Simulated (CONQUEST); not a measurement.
**RbBr under changes of volume**

One of the cells (40.248 Å³/atom); the others are scaled copies at fixed shape and fractional positions:

```xyz
4
Lattice="4.8465 0.0000 0.0000 0.0000 4.8465 0.0000 0.0000 0.0000 6.8540" Properties=species:S:1:pos:R:3 pbc="T T T"
Rb    0.0000    0.0000    0.0000
Rb    2.4233    2.4233    3.4270
Br    0.0000    0.0000    3.4270
Br    2.4233    2.4233    0.0000
```

```yaml
Program: CONQUEST 1.3
Functional: PBE
Potentials_or_basis: PseudoDojo NC PBE, DZP, grid of 48 × 48 × 64 points
k_mesh: 6 × 6 × 4
Occupations: fermi-dirac, width 0.05 eV
Spin: no spin polarisation
```

```csv
volume (Å³/atom),energy over the lowest point (meV/atom),pressure (GPa),gap on the mesh (eV)
37.833,?,?,?
38.638,20.54,1.7,4.55
39.443,12.93,1.3,4.49
40.248,7.11,1.0,4.43
41.053,3.18,0.6,4.38
41.858,0.82,0.3,4.32
42.663,0.00,0.0,4.27
```

Task: What does the run at 37.833 Å³/atom give?

Result: Energy over the lowest point 30.13 meV/atom; pressure 2.2 GPa; gap on the mesh 4.62 eV.

Worked out: A Birch-Murnaghan fit of order 3 (a polynomial in V^(-2/3)) to the other rows has its minimum at 42.71 Å³/atom, just outside them, with B0 = V·E''(V) = 15.0 GPa (rough, since the energies scatter). It gives 30.23 meV/atom at 37.833 Å³/atom, against the run's 30.13, and -dE/dV = 2.1 GPa, against 2.2. A straight line through the other rows of the gap, of slope -2.83 eV per unit of ln V, extrapolates to 4.61 eV, against the run's 4.62.

Energies are extrapolated to zero smearing.

Caveats: the basis of atomic orbitals isn't converged, which shifts pressures, moduli and gaps; the run breaks the cell's symmetry a little (some runs).

A mesh can miss the band edges. Spin-orbit coupling on Br, Rb is left out.

Run times: 7 timed runs behind this (PBE equation of state) took 63 to 81 s of wall time each (median 71 s), on one thread of Intel Xeon Platinum 8488C (Sapphire Rapids). Launch command: `Conquest`. The hosts were shared with other jobs, which can slow a run.
